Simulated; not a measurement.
**LiPb (Pm-3m): electronic heat capacity and spin susceptibility from the density of states**

The calculation used DFT PBE, scalar-relativistic, plane waves, PAW.

Cutoff 420 eV; k points 12×12×12 on the computed 2-atom cell (Γ-centred); Gaussian smearing, width 0.10 eV; no spin polarisation.

Relaxed cell: Pm-3m, a = 3.576 Å, b = 3.576 Å, c = 3.576 Å, α = 90.00°, β = 90.00°, γ = 90.00°, 2 atoms in the primitive cell. Whether it is the stable form of this composition wasn't checked.

The density of states at the Fermi level is 0.709 states/eV in the cell of 2 atoms (1 formula unit; both spins, tetrahedra on a 18×18×18 mesh).

Task: What Sommerfeld coefficient and Pauli susceptibility does this give?

Result: Per formula unit N(E_F) = 0.709 states/eV. γ = (π²/3) k_B² N(E_F) N_A = 2.357 mJ/(mol K²) per state/eV, so γ = 1.7 mJ/(mol K²), a mole of formula units. χ_P = μ_B² N(E_F) N_A = 3.23×10⁻⁵ emu/mol per state/eV gives 2.3×10⁻⁵ emu/mol. This is the bare band result: a measured γ of the same phase is as a rule larger by a factor 1 + λ from phonons and spin fluctuations, the spin part of χ is larger by the Stoner factor, and a measured χ also holds orbital and core terms. N(E_F) at one energy is sensitive to the mesh where the density of states has sharp peaks.

Spin-orbit coupling is left out, which matters for the bands of heavy elements.

Run time: a run of the PBE single point behind this (2 atoms in its input) needed 26 s of wall time on one thread of Intel Xeon Platinum 8259CL (Skylake/Cascade Lake). The command was `dft run input.yaml --threads 1 --pin off --max-ram 2560MiB --backend cpu --events-out ev --progress --plain --runs-dir out`. The host was shared, and the program was a development build.
